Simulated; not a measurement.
**SiS$_{2}$: checking dH/dP = V**

These are results of DFT PBEsol, scalar-relativistic, plane waves, PAW, not measurements. (420 eV cutoff, 6×6×6 k-mesh, Gaussian smearing of 0.02 eV, no spin polarisation)

Reference structure (relaxed):

```yaml
crystal:
  lattice:
    - [-2.75003, 2.75003, 4.30420]
    - [2.75003, -2.75003, 4.30420]
    - [2.75003, 2.75003, -4.30420]
  atoms:
    - { symbol: Si, position: [0.00000, 0.00000, 0.00000] }
    - { symbol: Si, position: [0.75000, 0.25000, 0.50000] }
    - { symbol: S, position: [0.37500, 0.35029, 0.47529] }
    - { symbol: S, position: [0.64971, 0.12500, 0.02471] }
    - { symbol: S, position: [0.87500, 0.89971, 0.52471] }
    - { symbol: S, position: [0.10029, 0.62500, 0.97529] }
```

Cell and atoms were relaxed at each target pressure within the start's symmetry (I-42d), at zero temperature; other phases can be more stable under pressure. H = E + PV with P the target; E is the free energy at the smearing used, whose derivative the pressure is, per atom and counted from zero pressure. The mesh named is that at zero pressure; some other pressures ran on another.

```
P (GPa) V (Å³/atom) E − E0 (meV) H − H0 (meV)
      0       21.701           0.0           0.0
      2       20.282           8.4         261.5
      5       18.741          40.9         625.8
     10       17.277         107.2        1185.6
     20       15.620         257.4        2207.3
     40       13.733         599.8        4028.4
```

Q: Thermodynamics gives dH/dP = V along a relaxed path. Integrate V over P by the trapezoid rule and compare with the computed enthalpies.

A: With 1 eV/Å³ = 160.22 GPa, each step adds the mean volume times ΔP / 160.22:
```csv
P (GPa),∫V dP (meV),H − H0 (meV),difference (meV)
2,262.0,261.5,0.5
5,627.4,625.8,1.6
10,1189.4,1185.6,3.8
20,2216.0,2207.3,8.7
40,4048.1,4028.4,19.7
```

V(P) curves upward, so the trapezoid rule runs high; integrating a smooth curve through the same points (P as a polynomial of degree 4 in ln V) puts that excess at about 19.0 meV at 40 GPa, against the 19.7 meV found.

Q: At 40 GPa, how much of the enthalpy change is stored energy and how much is the PV term?

A: E rises by 600 meV/atom and PV is 40 × 13.733 / 160.22 = 3429 meV/atom, so PV makes 85 % of ΔH. So between rival structures at high pressure a small difference in volume can outweigh the difference in energy: 1 % of this volume is worth 34.3 meV/atom at this pressure.

Q: What bulk modulus do the lowest pressures give?

A: From the pressures that the runs reached, -1.99 GPa (23.930 Å³) and 2.00 GPa (20.282 Å³), B = −ΔP/Δln V = 3.99 / 0.1654 = 24 GPa, a mean over that range. Where layers or molecules are held by dispersion forces, this functional describes the zero-pressure volume and B poorly.

Q: The gap is 3.247 eV at -1.99 GPa and 2.502 eV at 2.00 GPa. What pressure coefficient and volume deformation potential follow?

A: dE_g/dP = -186.8 meV/GPa, and a_V = dE_g/d ln V = −B dE_g/dP = 4.50 eV. A gap that closes or barely moves under pressure is usual where the conduction edge lies away from the zone centre, has d character, or where the bands broaden faster than they shift. The band edges lie at other k points in the two runs, so this is a mean over different edges. Gaps are Kohn–Sham gaps over the whole zone.

Timing: 12 of the runs behind this (inputs of 6 atoms) took 8.1 s to 1.8 min of wall time each (median 41 s), on 1 to 4 threads of Arm Neoverse V1 or Intel Xeon 6975P-C (Granite Rapids). Of these: PBEsol cell relaxation, 8.1 s on 4 threads. Launch command of the longest: `dft run input.yaml --threads 1 --pin off --max-ram 2560MiB --backend cpu --events-out ev --progress --plain --runs-dir out`. The hosts were shared, and the program was a development build.
